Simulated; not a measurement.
The system is MnRh.

```
Rh Mn
1.0
     3.04400    0.00000    0.00000
     0.00000    3.04400    0.00000
     0.00000    0.00000    3.04400
Rh Mn
1 1
Direct
  0.50000 0.50000 0.50000
  0.00000 0.00000 0.00000
```

| Item | Value |
| --- | --- |
| Program | unnamed code |
| Task | single point |
| Functional | PBE |
| Potentials or basis | built-in PAW |
| Cutoff | 420 eV (not typed: the program's choice for these potentials) |
| k mesh | 9 × 9 × 9 |
| Occupations | fermi-dirac, width 0.05 eV |
| Spin | collinear spin, ferromagnetic start |
| Starting moments | [0.6, 4.0] μB |

On this cell: pressure -2.0 GPa; largest force zero by symmetry; net moment 4.08 μB per cell; site moments Rh +0.52; Mn +3.48 μB; band gap on the k mesh none (metal or under the smearing width).

The same run follows on a disturbed copy (atoms moved at random, drawn with an rms of 0.05 Å):

```
Rh Mn
1.0
     3.04400    0.00000    0.00000
     0.00000    3.04400    0.00000
     0.00000    0.00000    3.04400
Rh Mn
1 1
Direct
  0.51724 0.48906 0.51121
  0.99562 0.98438 0.01042
```

Task: What changes?

Result: The energy (extrapolated to zero smearing) moves by +6.8 meV/atom; pressure -1.7 GPa; largest force 0.401 eV/Å; net moment 4.08 μB per cell; site moments Rh +0.52; Mn +3.45 μB; band gap on the k mesh none (metal or under the smearing width).

Forces on the atoms (eV/Å):
```
Rh  -0.392 -0.086 -0.014
Mn   0.392  0.086  0.014
```

Stress tensor (GPa, compression positive):
```
-1.89  0.08  0.01
 0.08 -1.62  0.00
 0.01  0.00 -1.60
```

Run times: of two timed runs behind this (PBE single point; inputs of 2 atoms), the shorter took 1.3 s of wall time and the longer 15 s, on 2 threads of Intel Xeon 6975P-C (Granite Rapids). Launch command: `dft run input.yaml --threads 2 --pin off --max-ram 5120MiB --backend cpu --events-out ev --progress --plain --runs-dir out`. The hosts were shared, and the program was a development build.
